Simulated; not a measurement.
**Levels at Γ against strain in AgI**

```yaml
crystal:
  lattice:
    - [0.00000, 3.03350, 3.03350]
    - [3.03350, 0.00000, 3.03350]
    - [3.03350, 3.03350, 0.00000]
  atoms:
    - { symbol: Ag, position: [0.00000, 0.00000, 0.00000] }
    - { symbol: I, position: [0.50000, 0.50000, 0.50000] }
```

Atom numbers follow the list: Ag1, I2.

The cell is COD entry 1509386, as deposited and not checked against the literature; nothing was relaxed.

Spin–orbit coupling is left out, though it moves levels of the heavy atoms by tenths of an eV or more.

The calculation used DFT, PBEsol, all-electron LAPW, scalar-relativistic.

Settings: a Γ-centred 8×8×8 k mesh, Fermi–Dirac smearing of 0.02 eV, basis error target 0.25 meV/atom, no spin polarisation.

The strain is applied along the Cartesian axes of the cell as listed (the other components stay zero). Fractional coordinates are held (clamped ions).

The valence-band top of this crystal doesn't lie at Γ but 1.42 eV above the top filled level there.

Only quantities that a quadratic follows smoothly over the whole series are listed; rougher ones are left out.

| εzz | direct gap at Γ, from the mean of the top three filled levels (eV) | singlet less doublet of the top filled triplet at Γ (eV) |
| --- | --- | --- |
| -0.0300 | 2.443 | -0.131 |
| -0.0200 | 2.395 | -0.085 |
| -0.0100 | 2.351 | -0.041 |
| 0.0000 | 2.310 | 0.000 |
| 0.0200 | 2.239 | 0.075 |
| 0.0300 | 2.208 | 0.108 |

Problem. Fit the series and give the slopes at zero strain.

Solution. Least-squares fits y = p0 + p1 x + p2 x² to the rows give direct gap at Γ, from the mean of the top three filled levels (eV): p1 = -3.91, p2 = 17; singlet less doublet of the top filled triplet at Γ (eV): p1 = 3.99, p2 = -13. Without spin–orbit coupling the singlet lies 3b(εzz − εxx) above the doublet in the usual convention, so the shear deformation potential is b = 1.33 eV.

Problem. One run, at εzz = 0.0100, is withheld. Predict its row.

Solution. The fits give 2.273, 0.039; the run gave 2.273, 0.039.

Timing: 7 timed runs behind this (inputs of 2 atoms) took 12 to 21 s of wall time each (median 18 s), on one thread of Arm Neoverse V2 or Intel Xeon 6975P-C (Granite Rapids). Launch command: `dft run input.yaml --threads 1 --pin off --max-ram 3072MiB --backend cpu --events-out ev --progress --plain --runs-dir out`. The hosts were shared, and the program was a development build.
